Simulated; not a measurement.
# AlPd: enthalpy under pressure, worked through

The calculation used an electronic-structure code, DFT PBEsol, scalar-relativistic, plane waves, PAW. (420 eV cutoff, 14×14×14 k-mesh, Gaussian smearing of 0.10 eV, no spin polarisation)

Starting point, cell and atoms relaxed:

```
CELL_PARAMETERS angstrom
3.04260 0.00000 0.00000
0.00000 3.04260 0.00000
0.00000 0.00000 3.04260
ATOMIC_POSITIONS crystal
Al 0.00000 0.00000 0.00000
Pd 0.50000 0.50000 0.50000
```

Cell and atoms were relaxed at each target pressure within the start's symmetry (Pm-3m), at zero temperature; other phases can be more stable under pressure. H = E + PV with P the target; E is the free energy at the smearing used, whose derivative the pressure is, per atom and counted from zero pressure.

| P (GPa) | V (Å³/atom) | E − E0 (meV) | H − H0 (meV) |
| --- | --- | --- | --- |
| 0 | 14.083 | 0.0 | 0.0 |
| 2 | 13.923 | 1.0 | 174.8 |
| 5 | 13.703 | 5.7 | 433.4 |
| 10 | 13.374 | 21.0 | 855.7 |
| 20 | 12.817 | 72.3 | 1672.3 |
| 40 | 11.984 | 225.4 | 3217.3 |

Q: Thermodynamics gives dH/dP = V along a relaxed path. Integrate V over P by the trapezoid rule and compare with the computed enthalpies.

A: With 1 eV/Å³ = 160.22 GPa, each step adds the mean volume times ΔP / 160.22:
| P (GPa) | ∫V dP (meV) | H − H0 (meV) | difference (meV) |
| --- | --- | --- | --- |
| 2 | 174.8 | 174.8 | 0.0 |
| 5 | 433.4 | 433.4 | 0.1 |
| 10 | 855.9 | 855.7 | 0.3 |
| 20 | 1673.3 | 1672.3 | 1.0 |
| 40 | 3221.2 | 3217.3 | 4.0 |

V(P) curves upward, so the trapezoid rule runs high; integrating a smooth curve through the same points puts that excess at about 4.0 meV at 40 GPa, against the 4.0 meV found.

Q: At 40 GPa, how much of the enthalpy change is stored energy and how much is the PV term?

A: E rises by 225 meV/atom and PV is 40 × 11.984 / 160.22 = 2992 meV/atom, so PV makes 93 % of ΔH. So between rival structures at high pressure a small difference in volume can outweigh the difference in energy: 1 % of this volume is worth 29.9 meV/atom at this pressure.

Q: What bulk modulus do the lowest pressures give?

A: From the pressures that the runs reached, -2.01 GPa (14.254 Å³) and 2.00 GPa (13.923 Å³), B = −ΔP/Δln V = 4.01 / 0.0235 = 171 GPa, a mean over that range.

Timing: 7 of the runs behind this (inputs of 2 atoms) needed 6.8 to 11 s of wall time each (median 8.4 s), on one thread (processor not recorded). For example: PBEsol cell relaxation, 11 s. The program was a development build.
